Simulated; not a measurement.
Crystal: LaTe.

```
La Te
1.0
     0.00000    3.21800    3.21800
     3.21800    0.00000    3.21800
     3.21800    3.21800    0.00000
La Te
1 1
Direct
  0.00000 0.00000 0.00000
  0.50000 0.50000 0.50000
```

| Quantity | Value |
| --- | --- |
| Program | unnamed code |
| Task | relaxation of cell and atoms |
| Functional | PBEsol |
| Dispersion | D4 |
| Potentials or basis | built-in PAW |
| Cutoff | 420 eV (not typed: the program's choice for these potentials) |
| k mesh | 7 × 7 × 7 |
| Occupations | fermi-dirac, width 0.05 eV |
| Spin | no spin polarisation |

At the start: volume 33.32 Å³/atom.

Problem. Where does the relaxation end?

Solution. It ends after 5 steps and the volume is 32.01 Å³/atom (-3.9 %); space group Fm-3m (No. 225, to 0.05 Å).

The path:
```csv
step,energy change (eV),largest force (eV/Å),volume (Å³)
1,0.0000,0.0000,66.65
2,-0.0077,0.0000,62.05
3,-0.0203,0.0000,64.16
4,-0.0204,0.0000,64.02
5,-0.0202,0.0000,64.02
```

Final structure:
```
La Te
1.0
     0.00000    3.17521    3.17521
     3.17521    0.00000    3.17521
     3.17521    3.17521    0.00000
La Te
1 1
Cartesian
  0.0000 0.0000 0.0000
  3.1752 3.1752 3.1752
```

Caveat: the plane-wave basis is chosen anew once the cell has moved, so the energies of steps on either side of that aren't comparable; pairwise dispersion overbinds metals, which lowers pressure and volume; the PAW data sets come from PBE, with cores solved anew for the run's functional, which leaves a small shift of forces and pressure.

Cost: the PBEsol+D4 cell relaxation behind this (2 atoms in its input) took 3.9 s on 2 threads of Intel Xeon Platinum 8488C (Sapphire Rapids), with a peak memory of 0.44 GiB. Launch command: `dft run input.yaml --threads 2 --pin off --max-ram 5632MiB --backend cpu --events-out ev --progress --plain --runs-dir out`. The host was shared with other jobs. The program was a development build.
